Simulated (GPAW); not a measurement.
# NiO2 (C2/m) in GPAW: single point with LDA

Aim: the single point of NiO2 with LDA.

Everything below comes from runs of GPAW 26.7.0. Logs are shortened: lines on timing, memory, paths and dates and some standing lists are left out, and cuts for length are marked. The log counts tension as positive stress, the text compression.

## 1. The crystal as given

Symmetry: C2/m, No. 12, monoclinic system. The conventional cell has a = 4.875 Å, b = 2.814 Å, c = 4.802 Å, α = 90.00°, β = 109.55°, γ = 90.00°. Ni (site symmetry 2/m) is surrounded by 6 O at 1.92 to 1.95 Å. O (site symmetry m) has 3 Ni at 1.92 to 1.95 Å as nearest neighbours.

## 2. Single point, LDA, collinear spin, ferromagnetic start

Contents of run.py:

```python
from ase import Atoms
from ase.dft.bandgap import bandgap
from ase.io import write
from ase.units import GPa
from gpaw import GPAW, PW

atoms = Atoms(['Ni', 'O', 'O'],
              cell=[[2.4377, -1.40705, 0.0],
                    [2.4377, 1.40705, 0.0],
                    [-1.6073222799, 0.0, 4.5253057372]],
              scaled_positions=[[0.0, 0.0, 0.0],
                                [0.262, 0.262, 0.769],
                                [0.738, 0.738, 0.231]],
              pbc=True)
atoms.set_initial_magnetic_moments([2.0, 0.0, 0.0])

calc = GPAW(mode=PW(600),
            xc='LDA',
            kpts={'size': (9, 9, 5), 'gamma': True},
            occupations={'name': 'fermi-dirac', 'width': 0.05},
            nbands=26,
            maxiter=120,
            txt='gpaw.txt')
atoms.calc = calc
energy = atoms.get_potential_energy()
forces = atoms.get_forces()
stress = atoms.get_stress()
calc.write('gs.gpw')
write('result.traj', atoms)
print(f'Energy: {energy:.6f} eV')
print('Forces (eV/A):')
print(forces.round(4))
print('Stress (GPa):', (stress / GPa).round(3))
print('Moments:', calc.get_magnetic_moments().round(3))
print('Fermi level:', round(calc.get_fermi_level(), 4), 'eV')
print(f'Gap: {bandgap(calc)[0]:.4f} eV, direct: {bandgap(calc, direct=True)[0]:.4f} eV')
```

Potentials or basis: the program's PAW data sets (release 1.2.1) made for this functional, pw.

Run with:

```console
$ OMP_NUM_THREADS=1 python run.py
```

gpaw.txt:

```text
__  _  _
 | _ |_)|_||  |
 |__||  | ||/\| - 26.7.0

Input parameters:
  mode=PW(ecut=600.0),
  kpts=MonkhorstPack(size=(9, 9, 5), gamma=True),
  maxiter=120,
  nbands=26,
  occupations=Occupations(name='fermi-dirac', width=0.05),
  xc=XC(name='LDA')

Diagonalizing LCAO Hamiltonian
Converting LCAO to pw mode

       O

               O

       Ni

Atoms  # Å, Bohr magnetons
|   | symbol |        x |         y |        z |    initial magnetic moments |
|---|--------|----------|-----------|----------|-----------------------------|
| 0 |     Ni | 0.000000 |  0.000000 | 0.000000 | ( 0.0000,  0.0000,  2.0000) |
| 1 |      O | 0.041324 | -0.000000 | 3.479960 | ( 0.0000,  0.0000,  0.0000) |
| 2 |      O | 3.226754 |  0.000000 | 1.045346 | ( 0.0000,  0.0000,  0.0000) |

Unit cell  # Å
| periodic |         x |         y |        z |  lengths |     angles |
|----------|-----------|-----------|----------|----------|------------|
|      yes |  2.437700 | -1.407050 | 0.000000 | 2.814635 | 106.850594 |
|      yes |  2.437700 |  1.407050 | 0.000000 | 2.814635 | 106.850594 |
|      yes | -1.607322 |  0.000000 | 4.525306 | 4.802278 |  59.987422 |

Number of symmetries: 4
Symmetry operations  # r_c * U_cc + t_c -> r_c
|   | kind |            matrix            |
|---|------|------------------------------|
| 0 |  E   |  1, 0, 0,  0, 1, 0,  0, 0, 1 |
| 1 |  σ   |  0, 1, 0,  1, 0, 0,  0, 0, 1 |
| 2 |  C2  |  0,-1, 0, -1, 0, 0,  0, 0,-1 |
| 3 |  i   | -1, 0, 0,  0,-1, 0,  0, 0,-1 |

BZ-sampling:
  Number of BZ points: 405
  Number of IBZ points: 115

  Monkhorst-Pack size: [9, 9, 5]
  Monkhorst-Pack shift: [0, 0, 0]

K-points  # in reciprocal-cell coordinates
|     |                                coordinates |     weight |
|-----|--------------------------------------------|------------|
|   0 | (  0.00000000,   0.00000000,   0.00000000) | 0.00246914 |
|   1 | (  0.00000000,   0.00000000,   0.20000000) | 0.00493827 |
|   2 | (  0.00000000,   0.00000000,   0.40000000) | 0.00493827 |
|   3 | (  0.11111111,  -0.11111111,   0.00000000) | 0.00493827 |
|   4 | (  0.11111111,  -0.11111111,   0.20000000) | 0.00987654 |
|   5 | (  0.11111111,  -0.11111111,   0.40000000) | 0.00987654 |
|   6 | (  0.11111111,   0.00000000,  -0.40000000) | 0.00987654 |
|   7 | (  0.11111111,   0.00000000,  -0.20000000) | 0.00987654 |
|   8 | (  0.11111111,   0.00000000,   0.00000000) | 0.00987654 |
|   9 | (  0.11111111,   0.00000000,   0.20000000) | 0.00987654 |
| ... |                                            |            |
| 114 | (  0.44444444,   0.44444444,   0.40000000) | 0.00493827 |

Plane wave coefficients: 1057
Cutoff: 600.0 eV

Spin-components: 2 (collinear spins)
Bands:           26
Projectors:      16
Spin-degeneracy: 1
Datatype:        complex128

Parallelization:
  kpt:    1
  domain: 1
  band:   1

Density:
  Valence electrons: 28.0
  Components: 2
  Grid points: [16 16 28]
  Charge: 0.0  # |e|

Potential:
  Grid points: [16 16 28]

species:
  Ni:
    name:    Nickel
    Z:       28.0
    valence: 16
    core:    12
    charge:  0.0  # [|e|]
    compensation charges:
      type: gauss
      rc: 0.36  # [Å]
      lmax: 2
    cutoffs:
      filter: 2.14  # [Å]
      core: 1.98  # [Å]
    projectors
    | kind |    occ | energy [eV] | rcut [Å] |
    |------|--------|-------------|----------|
    |   4s |  2.000 |      -5.858 |    1.164 |
    |   3p |  6.000 |     -71.266 |    1.207 |
    |   4p |  0.000 |      -1.338 |    1.207 |
    |   3d |  8.000 |      -9.141 |    1.138 |
    |    s |        |      21.353 |    1.164 |
    |    d |        |      18.071 |    1.138 |

    Using partial waves for Ni as LCAO basis

  O:
    name:    Oxygen
    Z:       8.0
    valence: 6
    core:    2
    charge:  0.0  # [|e|]
    compensation charges:
      type: gauss
      rc: 0.21  # [Å]
      lmax: 2
    cutoffs:
      filter: 1.17  # [Å]
      core: 0.83  # [Å]
    projectors
    | kind |    occ | energy [eV] | rcut [Å] |
    |------|--------|-------------|----------|
    |   2s |  2.000 |     -23.752 |    0.688 |
    |   2p |  4.000 |      -9.195 |    0.598 |
    |    s |        |       3.459 |    0.688 |
    |    p |        |      18.016 |    0.598 |
    |    d |        |       0.000 |    0.619 |

    Using partial waves for O as LCAO basis

Reference energy: -45356.412007  # eV

eigensolver:
  PPCG
  Converge bands: occupied
  niter=2

density mixing:
  MSR1-Mixer
  Pratt-step length: 0.05
  Maximum mixing coefficient: 0.75
  Old densities: 10
  SVD Regularization: 0.005
  Good broyden scale: 1.0
  Trust region scale: 1.0
  Backstep threshold: 4.0
  History deletion threshold: 6.0
  Fourier metric: weight=20.0, sigma=0.015

occupation numbers:
  Fermi-Dirac:
    width: 0.0500  # eV

poisson solver:
  ecut: 4800.0  # eV

xc functional:
  name: None

convergence criteria:
- Maximum [total energy] change in last 3 cyles: 0.0005 eV / valence electron
- Maximum integral of absolute [dens]ity change: 0.0001 electrons / valence electron
- Maximum integral of absolute [eigenst]ate change: 4e-08 eV^2 / valence electron
maximum number of iterations: 120

SCF iterations
|iter     | |      energy | eigst |  dens |  magmom |
|---------|-|-------------|-------|-------|---------|
|iter:   1| |  -22.467409 | +0.08 |       |  +2.0004|
|iter:   2| |  -21.787604 | -2.14 | -0.84 |  +1.9171|
|iter:   3| |  -21.671508 | -2.42 | -0.92 |  +1.2095|
|iter:   4| |  -21.873996 | -2.88 | -1.19 |  +0.2991|
|iter:   5| |  -21.900870 | -3.26 | -1.56 |  -0.0879|
|iter:   6| |  -21.897287 | -4.19 | -1.84 |  -0.0627|
|iter:   7| |  -21.902270c| -4.65 | -2.18 |  -0.0321|
|iter:   8| |  -21.902657c| -5.11 | -2.77 |  -0.0006|
|iter:   9| |  -21.902668c| -6.60 | -3.26 |  +0.0016|
|iter:  10| |  -21.902668c| -7.83c| -3.83 |  +0.0005|
|iter:  11| |  -21.902669c| -7.94c| -4.39c|  +0.0001|

Converged in 11 steps
Energy contributions relative to reference atoms: (reference = -45356.412007)

Energy contributions:
  Kinetic:           5.241283
  Coulomb:          -7.782125
  Zero:              0.248892
  External:          0.000000
  Xc:              -19.610706
  Entropy:          -0.000024
  Spinorbit:         0.000000
  ----------------------------
  Free energy:     -21.902680
  Extrapolated:    -21.902669

dipole moment: (-6.880253, 0.000000, -9.527083)  # |e|*Ang

Total magnetic moment: (0.000000, 0.000000, 0.000086)

Local magnetic moments
|        x |        y |         z |
|----------|----------|-----------|
| 0.000000 | 0.000000 | -0.000004 |  # Ni   0
| 0.000000 | 0.000000 |  0.000005 |  # O    1
| 0.000000 | 0.000000 |  0.000005 |  # O    2

Fermi level: 3.261
Eigenvalues  # (at kpt = [0.000, 0.000, 0.000])
| band index |      eig [eV] | occ [0-1] |      eig [eV] | occ [0-1] |
|------------|---------------|-----------|---------------|-----------|
|          0 |       -61.163 |     1.000 |       -61.163 |     1.000 |
|        ... |               |           |               |           |
|          6 |        -1.952 |     1.000 |        -1.952 |     1.000 |
|          7 |        -1.869 |     1.000 |        -1.869 |     1.000 |
|          8 |         0.945 |     1.000 |         0.945 |     1.000 |
|          9 |         0.986 |     1.000 |         0.986 |     1.000 |
|         10 |         1.956 |     1.000 |         1.956 |     1.000 |
|         11 |         2.026 |     1.000 |         2.026 |     1.000 |
[... 8 lines left out ...]
|         20 |        22.041 |     0.000 |        22.041 |     0.000 |
|         21 |        25.974 |     0.000 |        25.974 |     0.000 |
|        ... |               |           |               |           |
|         25 |        29.021 |     0.000 |        29.021 |     0.000 |

Gap: 0.772 eV
Transition (v -> c):
  (s=1, k=33, n=13, [0.22, 0.11, 0.40]) -> (s=1, k=34, n=14, [0.22, 0.22, -0.40])
Direct/indirect transitions are different
Direct gap: 0.824 eV
Transition at: (s=1, k=34, n=13, [0.22, 0.22, -0.40])

Forces  # eV/Ang
|        x |       y |        z |
|----------|---------|----------|
|  0.00000 | 0.00000 |  0.00000 |  # Ni   0
| -0.19858 | 0.00000 |  2.31884 |  # O    1
|  0.19858 | 0.00000 | -2.31884 |  # O    2

Stress tensor  # eV/Ang^3
|         x |         y |         z |
|-----------|-----------|-----------|
|  0.165873 |  0.000000 | -0.012856 |
|  0.000000 |  0.160435 | -0.000000 |
| -0.012856 | -0.000000 |  0.200749 |

# Writing to gs.gpw (mode='')
```

It took 1.7 min on 1 thread of Arm Neoverse V2, shared host; peak memory 0.27 GiB.

Results:

| Quantity | Value |
| --- | --- |
| Free energy | -21.9027 eV |
| Pressure | -28.1 GPa |
| Largest force | 2.327 eV/Å |
| Band gap on the k mesh | 0.77 eV, indirect (least direct gap 0.82 eV) |
| Net moment | 0.00 μB per cell |

Forces on the atoms (eV/Å):
```
Ni   0.000  0.000  0.000
O   -0.199  0.000  2.319
O    0.199  0.000 -2.319
```

Caveat: the cutoff is short for stress and forces, so pressures can be off by a GPa or more; the starting moments collapsed, and a magnetic state may lie lower; the stock nickel data set gives pressures a few GPa off other programs; the pressure on the cell as given is tens of GPa; an odd mesh through Γ misses points on the zone boundary, where band edges often lie.
